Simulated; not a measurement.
# Where the states of ZrH₂ lie

```cif
data_structure
_symmetry_space_group_name_H-M 'P 1'
_symmetry_Int_Tables_number 1
_cell_length_a 3.3307
_cell_length_b 3.3307
_cell_length_c 3.3307
_cell_angle_alpha 116.054
_cell_angle_beta 116.054
_cell_angle_gamma 96.982
_cell_volume 27.46
loop_
_atom_site_label
_atom_site_type_symbol
_atom_site_fract_x
_atom_site_fract_y
_atom_site_fract_z
_atom_site_occupancy
Zr1 Zr 0.00000 0.00000 0.00000 1
H1 H 0.75000 0.25000 0.50000 1
H2 H 0.25000 0.75000 0.50000 1
```

The runs use the primitive cell with vectors (-1.764, 1.764, 2.207), (1.764, -1.764, 2.207), (1.764, 1.764, -2.207) Å, to which the k mesh refers.

Structure from Materials Project entry mp-24286 (possibly hypothetical), not relaxed further.

Method: DFT, r2SCAN, all-electron LAPW, scalar-relativistic.

Settings: a Γ-centred 16×16×16 k mesh, Fermi–Dirac smearing of 0.08 eV, basis error target 1 meV/atom, no spin polarisation.

States per eV and cell, averaged over 0.6 eV, from -9.4 to 0.6 eV, with energies (bin centres) from the Fermi level; empty bins are left out. The partial columns, the largest 4 alone, are projections on Löwdin-orthogonalised atomic shells (those that the program's projection atoms carry: the occupied ones and, for some elements, an empty d or f shell; other empty shells have no column), summed over atoms of an element. Weights on diffuse s and p shells depend on that basis and aren't pure angular character.

```tsv
E (eV)	total	Zr 4d	H 1s	Zr 5s	Zr 4p
-9.2	0.17	0.00	0.08	0.07	0.01
-8.6	0.27	0.02	0.14	0.09	0.01
-8.0	0.60	0.14	0.30	0.12	0.02
-7.4	1.04	0.37	0.52	0.11	0.03
-6.8	0.91	0.35	0.48	0.05	0.03
-6.2	1.17	0.44	0.66	0.02	0.04
-5.6	1.42	0.48	0.87	0.02	0.05
-5.0	0.69	0.22	0.43	0.01	0.02
-4.4	0.15	0.06	0.09	0.00	0.00
-3.8	0.07	0.03	0.04	0.00	0.00
-3.2	0.20	0.16	0.02	0.01	0.00
-2.6	0.50	0.45	0.02	0.02	0.00
-2.0	0.71	0.66	0.02	0.01	0.00
-1.4	0.68	0.63	0.01	0.01	0.00
-0.8	0.71	0.67	0.01	0.01	0.00
-0.2	0.64	0.62	0.00	0.01	0.00
0.4	0.91	0.88	0.01	0.00	0.00
```

(1) Which of the resolved shells contributes most within 0.3 eV of the Fermi level?

(2) Where is the centre of the filled Zr 4d states between -14 eV and the top of the filled states?

Answers

(1) Zr 4d, with 97 % of all states there; Zr 5s follows with 1 %.

(2) -3.37 eV from the Fermi level.

Time and hardware: the run behind this (3 atoms in its input) took 60 s of wall time on one thread of Arm Neoverse V2, with a peak memory of 0.75 GiB. Command: `dft run input.yaml --threads 1 --pin off --max-ram 4096MiB --backend cpu --events-out ev --progress --plain --runs-dir out`. The host was shared, and the program was a development build.
